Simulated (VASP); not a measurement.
# Pb in VASP: further runs

Runs on Pb. Level: PBE. Tasks: single point.

Everything below comes from runs of VASP 6.6.1. Logs are shortened: lines on timing, memory, paths and dates and some standing lists are left out, and cuts for length are marked.

**1. The cell of the first run**

The cell holds a slab with vacuum, 4 atoms: a = 3.994 Å, b = 3.994 Å, c = 39.248 Å, α = 90.00°, β = 90.00°, γ = 120.00°.

The slab is cut from a database's or a generator's crystal, which needn't be the stable form of the element.

**2. Single point, PBE (C replaced by Pb, lengths x 1.553, strained and moved within the space group)**

INCAR

```
SYSTEM = Pb
PREC = Accurate ; ENCUT = 520
EDIFF = 1E-6 ; ISMEAR = 0
SIGMA = 0.1 ; LREAL = .False.
LASPH = .True. ; NELM = 100
ALGO = Fast ; ISIF = 2
LWAVE = .False. ; LCHARG = .False.
GGA = PE ; NBANDS = 36
```

KPOINTS

```
Automatic mesh
0
Gamma
  6 6 1
  0 0 0
```

POSCAR

```
Pb
1.0
    3.9944580802      0.0000000000      0.0000000000
   -1.9972290401      3.4593021718      0.0000000000
    0.0000000000      0.0000000000     39.2480305535
Pb
4
Direct
    0.0000000000      0.0000000000      0.5704687700
    0.0000000000      0.0000000000      0.4295312300
    0.3333333300      0.6666666700      0.4295245600
    0.6666666700      0.3333333300      0.5704754400
```

Potentials or basis: VASP PAW PBE potentials, release 64 (Pb_d).

On the command line:

```bash
$ cat potpaw_PBE.64/Pb_d/POTCAR > POTCAR
$ mpirun -np 1 vasp_std > vasp.out
```

OUTCAR:

```text
SYSTEM = Pb
   PREC = Accurate
   ENCUT = 520
   EDIFF = 1E-6
   ISMEAR = 0
   LREAL = .False.
   LASPH = .True.
   NELM = 100
   ISIF = 2
   GGA = PE

 ion  position               nearest neighbor table
   1  0.000  0.000  0.570-   4 2.31   4 2.31   4 2.31
   2  0.000  0.000  0.430-   3 2.31   3 2.31   3 2.31
   3  0.333  0.667  0.430-   2 2.31   2 2.31   2 2.31
   4  0.667  0.333  0.570-   1 2.31   1 2.31   1 2.31

  LATTYP: Found a hexagonal cell.
 ALAT       =     3.9944580802
 C/A-ratio  =     9.8256208390

  Lattice vectors:

 A1 = (   3.9944580802,   0.0000000000,   0.0000000000)
 A2 = (  -1.9972290401,   3.4593021718,   0.0000000000)
 A3 = (   0.0000000000,   0.0000000000,  39.2480305535)

Analysis of symmetry for initial positions (statically):
=====================================================================
 Subroutine PRICEL returns:
 Original cell was already a primitive cell.

 Routine SETGRP: Setting up the symmetry group for a
 hexagonal supercell.

 Subroutine GETGRP returns: Found 12 space group operations
 (whereof 12 operations were pure point group operations)
 out of a pool of 24 trial point group operations.

The static configuration has the point symmetry D_3d.

Analysis of symmetry for dynamics (positions and initial velocities):
=====================================================================
 Subroutine PRICEL returns:
 Original cell was already a primitive cell.

 Routine SETGRP: Setting up the symmetry group for a
 hexagonal supercell.

 Subroutine GETGRP returns: Found 12 space group operations
 (whereof 12 operations were pure point group operations)
 out of a pool of 24 trial point group operations.

The dynamic configuration has the point symmetry D_3d.

 Subroutine INISYM returns: Found 12 space group operations
 (whereof 12 operations are pure point group operations),
 and found     1 'primitive' translations

----------------------------------------------------------------------------------------

                                     Primitive cell

  volume of cell :     542.3308

  direct lattice vectors                    reciprocal lattice vectors
     3.994458080  0.000000000  0.000000000     0.250346851  0.144537822  0.000000000
    -1.997229040  3.459302172  0.000000000     0.000000000  0.289075643  0.000000000
     0.000000000  0.000000000 39.248030554     0.000000000  0.000000000  0.025478985

  length of vectors
     3.994458080  3.994458080 39.248030554     0.289075643  0.289075643  0.025478985

  position of ions in fractional coordinates (direct lattice)
     0.000000000  0.000000000  0.570468770
     0.000000000  0.000000000  0.429531230
     0.333333330  0.666666670  0.429524560
     0.666666670  0.333333330  0.570475440

  ion indices of the primitive-cell ions
   primitive index   ion index
                 1           1
                 2           2
                 3           3
                 4           4

----------------------------------------------------------------------------------------

 KPOINTS: Automatic mesh

Automatic generation of k-mesh.
 Grid dimensions read from file:
 generate k-points for:    6    6    1

 Generating k-lattice:

  Cartesian coordinates                     Fractional coordinates (reciprocal lattice)
     0.041724475  0.024089637  0.000000000     0.166666667 -0.000000000  0.000000000
     0.000000000  0.048179274  0.000000000     0.000000000  0.166666667  0.000000000
     0.000000000  0.000000000  0.025478985     0.000000000  0.000000000  1.000000000

  Length of vectors
     0.048179274  0.048179274  0.025478985

  Shift w.r.t. Gamma in fractional coordinates (k-lattice)
     0.000000000  0.000000000  0.000000000

 Subroutine IBZKPT returns following result:
 ===========================================

 Found      7 irreducible k-points:

 Following reciprocal coordinates:
            Coordinates               Weight
  0.000000  0.000000  0.000000      1.000000
  0.166667 -0.000000  0.000000      6.000000
  0.333333 -0.000000  0.000000      6.000000
  0.500000  0.000000  0.000000      3.000000
  0.166667  0.166667  0.000000      6.000000
  0.333333  0.166667  0.000000     12.000000
  0.333333  0.333333  0.000000      2.000000
   k-points           NKPTS =      7   k-points in BZ     NKDIM =      7   number of bands    NBANDS=     36
   number of dos      NEDOS =    301   number of ions     NIONS =      4
   total plane-waves  NPLWV = 264600
   dimension x,y,z NGX =    30 NGY =   30 NGZ =  294
   dimension x,y,z NGXF=    60 NGYF=   60 NGZF=  588
   ions per type =               4
   NGX,Y,Z   is equivalent  to a cutoff of  12.49, 12.49, 12.45 a.u.
   NGXF,Y,Z  is equivalent  to a cutoff of  24.97, 24.97, 24.91 a.u.
 SYSTEM =  Pb
   PREC   = accura    normal or accurate (medium, high low for compatibility)
   ISTART =      0    job   : 0-new  1-cont  2-samecut
   ICHARG =      2    charge: 1-file 2-atom 10-const
   ISPIN  =      1    spin polarized calculation?
   LNONCOLLINEAR =      F non collinear calculations
   LSORBIT =      F    spin-orbit coupling
   LASPH  =      T    aspherical Exc in radial PAW
   ENCUT  =  520.0 eV  38.22 Ry    6.18 a.u.   7.43  7.43 72.98*2*pi/ulx,y,z
   NELM   =    100;   NELMIN=  2; NELMDL= -5     # of ELM steps
   EDIFF  = 0.1E-05   stopping-criterion for ELM
   LREAL  =      F    real-space projection
   EDIFFG = 0.1E-04   stopping-criterion for IOM
   NSW    =      0    number of steps for IOM
   IBRION =     -1    ionic relax: 0-MD 1-quasi-New 2-CG
   NFREE  =      0    steps in history (QN), initial steepest desc. (CG)
   ISIF   =      2    stress and relaxation
   ISYM   =      2    0-nonsym 1-usesym 2-fastsym
   POTIM  = 0.5000    time-step for ionic-motion
   TEBEG  =    0.0;   TEEND  =   0.0 temperature during run
   PSTRESS=    0.0 pullay stress
   NELECT =      56.0000    total number of electrons
   NUPDOWN=      -1.0000    fix difference up-down
   EMIN   =  10.00;   EMAX   =-10.00  energy-range for DOS
   EFERMI =   0.00;   METHOD = LEGACY
   ISMEAR =     0;   SIGMA  =   0.10  broadening in eV -4-tet -1-fermi 0-gaus
   EFERMI_NEDOS =   21; number of points for ismear=-14 and -15
   IALGO  =     68    algorithm
   IMIX   =      4    mixing-type and parameters
     AMIX     =   0.40;   BMIX     =  1.00
     AMIX_MAG =   1.60;   BMIX_MAG =  1.00
  volume/ion in A,a.u.               =     135.58       914.96
  Fermi-wavevector in a.u.,A,eV,Ry     =   0.768038  1.451382  8.025839  0.589883
  Thomas-Fermi vector in A             =   1.868724
   LORBIT       =      0    0 simple, 1 ext, 2 COOP (PROOUT), +10 PAW based schemes
   GGA     = PE    functional components
   LHFCALC =     F    Hartree Fock is set to
   AEXX    =    0.0000 exact exchange contribution
   IVDW    =     0    specifies the selected vdW correction
   LEPSILON=     F    determine dielectric tensor
   LRPA    =     F    only Hartree local field effects (RPA)
 non-spin polarized calculation
 RMM-DIIS sequential band-by-band and
 Gauss-broadening in eV      SIGMA  =   0.10
  energy-cutoff  :      520.00
  volume of cell :      542.33
 maximum number of plane-waves:     14707
 NGX is ok and might be reduce to    30
   NGX = 15   NGY = 15   NGZ =145

 number of electron      55.9999990 magnetization

 Free energy of the ion-electron system (eV)
  ---------------------------------------------------
  ext. energy  EPLUGINS =         0.00000000
  ---------------------------------------------------
  free energy    TOTEN  =         2.07617268 eV

  energy without entropy =        2.08440476  energy(sigma->0) =        2.08028872

 E-fermi :  -0.9652     XC(G=0):  -2.4689

 val. band max:       -0.9760569319   @ k =   0.3333   0.3333   0.0000
 cond. band min:      -0.9164708575   @ k =   0.0000   0.0000   0.0000
 fundamental gap:      0.0595860743
 Fermi energy:        -0.9651826147

 k-point     1 :       0.0000    0.0000    0.0000
  band No.  band energies     occupation
      1     -21.3799      2.00000
      2     -21.3799      2.00000
      3     -20.8409      2.00000
      4     -20.8409      2.00000
      5     -20.8409      2.00000
      6     -20.8409      2.00000
[... 28 lines left out ...]
     35       4.0398      0.00000
     36       4.0531      0.00000

 k-point     2 :       0.1667   -0.0000    0.0000
  band No.  band energies     occupation
      1     -21.4561      2.00000
      2     -21.4560      2.00000
      3     -21.2041      2.00000
      4     -21.2041      2.00000
      5     -21.0746      2.00000
      6     -21.0746      2.00000
[... 28 lines left out ...]
     35       3.0089      0.00000
     36       3.9980      0.00000

 k-point     3 :       0.3333   -0.0000    0.0000
  band No.  band energies     occupation
      1     -21.8076      2.00000
      2     -21.8076      2.00000
      3     -21.6249      2.00000
      4     -21.6249      2.00000
      5     -21.0582      2.00000
      6     -21.0582      2.00000
[... 28 lines left out ...]
     35       3.8012      0.00000
     36       3.9914      0.00000

 k-point     4 :       0.5000    0.0000    0.0000
  band No.  band energies     occupation
      1     -21.9728      2.00000
      2     -21.9728      2.00000
      3     -21.7804      2.00000
      4     -21.7804      2.00000
      5     -21.0069      2.00000
      6     -21.0068      2.00000
[... 28 lines left out ...]
     35       4.5280      0.00000
     36       4.6592      0.00000

 k-point     5 :       0.1667    0.1667    0.0000
  band No.  band energies     occupation
      1     -21.8145      2.00000
      2     -21.8145      2.00000
      3     -21.3451      2.00000
      4     -21.3451      2.00000
      5     -21.1705      2.00000
      6     -21.1705      2.00000
[... 28 lines left out ...]
     35       3.7511      0.00000
     36       3.8639      0.00000

 k-point     6 :       0.3333    0.1667    0.0000
  band No.  band energies     occupation
      1     -22.1343      2.00000
      2     -22.1343      2.00000
      3     -21.5044      2.00000
      4     -21.5044      2.00000
      5     -21.1084      2.00000
      6     -21.1084      2.00000
[... 28 lines left out ...]
     35       3.8604      0.00000
     36       4.3640      0.00000

 k-point     7 :       0.3333    0.3333    0.0000
  band No.  band energies     occupation
      1     -22.2891      2.00000
      2     -22.2891      2.00000
      3     -21.2830      2.00000
      4     -21.2830      2.00000
      5     -21.2815      2.00000
      6     -21.2815      2.00000
[... 28 lines left out ...]
     35       4.8799      0.00000
     36       5.8189      0.00000

------------------------ aborting loop because EDIFF is reached ----------------------------------------

  FORCE on cell =-STRESS in cart. coord.  units (eV):
  Direction    XX          YY          ZZ          XY          YZ          ZX
  --------------------------------------------------------------------------------------
  -------------------------------------------------------------------------------------
  Total       73.1803360     73.1803360     -0.1781868      0.0000000      0.0000000      0.0000000
  in kB      216.1925605    216.1925605     -0.5264071      0.0000000      0.0000000      0.0000000
  external PRESSURE =     143.9529046 kB  Pullay stress =       0.0000000 kB

 VOLUME and BASIS-vectors are now :
 -----------------------------------------------------------------------------
  energy-cutoff  :      520.00
  volume of cell :      542.33
      direct lattice vectors                 reciprocal lattice vectors
     3.994458080  0.000000000  0.000000000     0.250346851  0.144537822  0.000000000
    -1.997229040  3.459302172  0.000000000     0.000000000  0.289075643  0.000000000
     0.000000000  0.000000000 39.248030554     0.000000000  0.000000000  0.025478985

 POSITION                                       TOTAL-FORCE (eV/Angst)
 -----------------------------------------------------------------------------------
      0.00000      0.00000     22.38978        -0.000000      0.000000     -0.017717
      0.00000      0.00000     16.85825        -0.000000     -0.000000      0.017717
     -0.00000      2.30620     16.85799         0.000000     -0.000000      0.003416
      1.99723      1.15310     22.39004        -0.000000      0.000000     -0.003416
 -----------------------------------------------------------------------------------
    total drift:                                0.000000      0.000000      0.000000

  FREE ENERGIE OF THE ION-ELECTRON SYSTEM (eV)
  ---------------------------------------------------
  free  energy   TOTEN  =         2.0761726756 eV

  energy  without entropy=        2.0844047606  energy(sigma->0) =        2.08028872
```

It took 3.2 min on 1 thread of Intel Xeon 6975P-C (Granite Rapids), shared host; peak memory 0.6 GiB.

Results:

```yaml
Free_energy: 2.0762 eV
Largest_force: 0.018 eV/Å
Band_gap_on_the_k_mesh: none (metal or under the smearing width)
```

Forces on the atoms (eV/Å):
```
Pb   0.000  0.000 -0.018
Pb   0.000  0.000  0.018
Pb   0.000  0.000  0.003
Pb   0.000  0.000 -0.003
```

(Part 1 of 2 ends here.)
